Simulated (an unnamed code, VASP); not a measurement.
## Two plane-wave programs on GaP

File INCAR:

```
SYSTEM = GaP
PREC = Accurate
ENCUT = 520
EDIFF = 1E-6
ISMEAR = 0
SIGMA = 0.05
LREAL = .False.
LASPH = .True.
NELM = 100
ALGO = Normal
ISIF = 2
LWAVE = .False.
LCHARG = .True.
GGA = PE
LELF = .True.
LVHAR = .True.
NBANDS = 26
```

KPOINTS

```
Automatic mesh
0
Gamma
  9 9 4
  0 0 0
```

File POSCAR:

```
GaP
1.0
    3.8811120725      0.0000000000      0.0000000000
   -1.9405560363      3.3611416497      0.0000000000
    0.0000000000      0.0000000000      6.3936801415
Ga P
2 2
Direct
    0.6666666667      0.3333333333      0.5038604087
    0.3333333333      0.6666666667      1.0038604087
    0.6666666667      0.3333333333      0.8740497024
    0.3333333333      0.6666666667      0.3740497024
```

Input for the unnamed code:

```yaml
crystal:
  lattice:
    - [3.8811120725, 0.0, 0.0]
    - [-1.9405560363, 3.3611416497, 0.0]
    - [0.0, 0.0, 6.3936801415]
  atoms:
    - { symbol: Ga, position: [0.6666666667, 0.3333333333, 0.5038604087] }
    - { symbol: Ga, position: [0.3333333333, 0.6666666667, 1.0038604087] }
    - { symbol: P, position: [0.6666666667, 0.3333333333, 0.8740497024] }
    - { symbol: P, position: [0.3333333333, 0.6666666667, 0.3740497024] }
basis:
  ecutwfc: 420
kpoints:
  mp_grid: { grid: [9, 9, 4] }
hamiltonian:
  xc: pbe
scf:
  occupations: { method: gaussian, width: 0.05 }
output:
  forces: true
  stress: true
  eigenvalues: true
```

Change from the starting cell: all Ga atoms moved +0.025 Å, as atom 1 along Cartesian [0 0 1].

Alike in both runs: task single point; functional PBE; k mesh 9 × 9 × 4; occupations gaussian, width 0.05 eV; no spin polarisation.

```csv
,VASP,unnamed code
version,VASP 6.6.1,unnamed code
potentials or method,"VASP PAW PBE potentials, release 64 (Ga_d, P)","scalar-relativistic, plane waves, PAW"
plane-wave cutoff (eV),520,420
valence electrons in the cell,36,36
```

```csv
,VASP,unnamed code,unnamed code less VASP
gap on the k mesh at the Fermi level (eV),1.30,1.30,+0.002
least direct gap on the mesh (eV),1.30,1.30,+0.002
pressure (GPa),0.0,0.0,+0.02
largest component of the traceless stress (GPa),0.74,0.75,+0.012
rms of the force components (eV/Å),0.138,0.139,+0.0006
```

Atom by atom the forces differ by 0.001 eV/Å (rms over components).

Caveats: an odd mesh through Γ misses points on the zone boundary, where band edges often lie.
